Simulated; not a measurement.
A (001) slab of Al$_{3}$Ru$_{2}$ (I4/mmm (No. 139)), 6 planes, outer planes Al (top) and Al (bottom), with 6 atoms (Al4Ru2) in a surface cell of A = 9.620 Å², as cut from the bulk:

```yaml
crystal:
  lattice:
    - [3.10156, 0.00000, 0.00000]
    - [0.00000, 3.10156, 0.00000]
    - [0.00000, 0.00000, 22.17979]
  atoms:
    - { symbol: Al, position: [0.50000, 0.50000, 0.33815] }
    - { symbol: Ru, position: [0.00000, 0.00000, 0.40676] }
    - { symbol: Al, position: [0.50000, 0.50000, 0.46368] }
    - { symbol: Al, position: [0.00000, 0.00000, 0.53632] }
    - { symbol: Ru, position: [0.50000, 0.50000, 0.59324] }
    - { symbol: Al, position: [0.00000, 0.00000, 0.66185] }
```

The calculation used an electronic-structure code, DFT PBE, scalar-relativistic, plane waves, PAW. Settings: cutoff 420 eV, Γ-centred mesh 11×11×1 on the computed 6-atom cell, Gaussian smearing of 0.10 eV; no spin polarisation.

The relaxed slab holds 1 formula units of Al3Ru2 and 1 further Al. Against those formula units in the bulk and the further Al in its standard state it lies 1.428 eV higher. The formation energy of Al3Ru2 from the standard states is -3.393 eV a formula unit (uncorrected, no zero-point or thermal terms).

Q: Over what range can the chemical potential of Al vary, and what is the surface energy at both ends?

A: In contact with the bulk, 3μ(Al) + 2μ(Ru) is fixed. With Δμ counted from the standard states, Δμ(Al) ≤ 0 keeps elemental Al from forming, and Δμ(Ru) ≤ 0 requires Δμ(Al) ≥ ΔH/3 = -1.131 eV. Other compounds of Al and Ru can narrow this range. Then γ, the mean of both faces, = [1.428 eV − 1.00·Δμ(Al)]/(2A). At the Al-rich end (Δμ = 0): 1.428/(2 × 9.620) × 16.02 = 1.19 J/m². At the Al-poor end: (1.428 + 1.131)/(2 × 9.620) × 16.02 = 2.13 J/m².

Q: How does its energy depend on growth conditions?

A: It carries an excess of Al, so its energy falls by 0.83 J/m² for each eV that μ(Al) rises: Al-rich conditions lower it; whether it appears depends on the other terminations.

Time and hardware: 6 of the runs behind this took 1.9 to 54 s of wall time each (median 20 s), on 1 to 4 threads of various AMD EPYC, Arm Neoverse and Intel Xeon processors (where recorded). For example: PBE single point (2 runs, 5 to 6 atoms), 14 to 27 s each on one thread; PBE relaxation (6 atoms), 53 s on one thread; PBE cell relaxation (5 atoms), 54 s on 2 threads. The times give a sense of scale, and aren't a controlled comparison. Some hosts were shared, and the program was a development build.
